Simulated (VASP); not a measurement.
A run of VASP 6.6.1 is set up as follows.

INCAR

```
  PREC = Accurate
  ENCUT = 520
  EDIFF = 1E-6
  ISMEAR = 0
  SIGMA = 0.5
  LREAL = F
  LASPH = T
  NELM = 80
  ALGO = Fast
  ISIF = 2
  LWAVE = F
  LCHARG = F
  GGA = PS
```

KPOINTS

```
Automatic mesh
0
Gamma
  9 9 4
```

POSCAR

```
BaO
1.0
    3.7825600000      0.0000000000      0.0000000000
   -1.8912800000      3.2757900000      0.0000000000
    0.0000000000      0.0000000000      6.5830600000
Ba O
2 2
Direct
    0.3333300000      0.6666700000      0.2500000000
    0.6666700000      0.3333300000      0.7500000000
    0.0000000000      0.0000000000      0.5000000000
    0.0000000000      0.0000000000      0.0000000000
```

Potentials or basis: VASP PAW PBE potentials, release 64 (Ba_sv, O).

Run with:

```console
$ cat potpaw_PBE.64/Ba_sv/POTCAR potpaw_PBE.64/O/POTCAR > POTCAR
$ mpirun -np 1 vasp_std > vasp.out
```

**Question.** Predict the band gap on the k mesh.

**Answer.** 2.34 eV, indirect (least direct gap 2.40 eV).

**Question.** Estimate the pressure.

**Answer.** 0.1 GPa.

Caveat: the PAW data sets were made with another functional, which shifts forces and pressure a little; spin-orbit coupling is left out, which moves the levels of the heavy elements; an odd mesh through Γ misses points on the zone boundary, where band edges often lie.

The PBEsol single point behind this (4 atoms in its input) took 1.7 min (wall time) on one MPI rank of AMD EPYC 9R45 (Zen 5). The host was shared, so the time is rough.
